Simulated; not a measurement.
The system is CaAs2Pd2.

```
Pd As Ca
1.0
    -2.15490    2.15490    5.11336
     2.15490   -2.15490    5.11336
     2.15490    2.15490   -5.11336
Pd As Ca
2 2 1
Cartesian
  2.1549 0.0000 2.5567
  0.0000 2.1549 2.5567
  0.0000 0.0000 6.3432
  0.0000 0.0000 3.8836
  0.0000 0.0000 0.0000
```

The cell is a database's computed one.

Base run:

| Property | Result |
| --- | --- |
| Program | unnamed code |
| Functional | LDA |
| Potentials or basis | built-in PAW |
| Cutoff | 420 eV |
| Density cutoff | 1680 eV |
| k mesh | 7 × 7 × 7 |
| Occupations | fermi-dirac, width 0.05 eV |
| Spin | spin-orbit coupling, no magnetisation |

Its results: band gap on the k mesh none (metal or under the smearing width); pressure -5.7 GPa; largest force 0.390 eV/Å.

Question: After a change of settings the same cell gave: band gap on the k mesh none (metal or under the smearing width); pressure -0.3 GPa; largest force 0.048 eV/Å. Which change was it?
A. k mesh from 7 × 7 × 7 to 9 × 9 × 9; spin from spin-orbit coupling, no magnetisation to no spin polarisation; potential files from those of the base run to others of the same set
B. functional from LDA to PBEsol; k mesh from 7 × 7 × 7 to 9 × 9 × 9
C. functional from LDA to r2SCAN; cutoff from 420 eV to 500 eV; density cutoff from 1680 eV to 2000 eV
D. functional from LDA to PBEsol

Answer: C.

Caveats: the PAW data sets come from PBE, with cores solved anew for the run's functional, which leaves a small shift of forces and pressure.

Not every run made on this cell is shown here.

Timing: 5 timed runs behind this (inputs of 5 atoms) needed 14 s to 5.4 min of wall time each (median 82 s), on 1 to 2 threads of various AMD EPYC and Intel Xeon processors. Of these: LDA band structure, 14 s on 2 threads; PBEsol band structure with spin-orbit coupling (2 runs), 82 s to 5.4 min each on 1 to 2 threads. Each time covers all that its run computed. The hosts were shared, and the program was a development build.
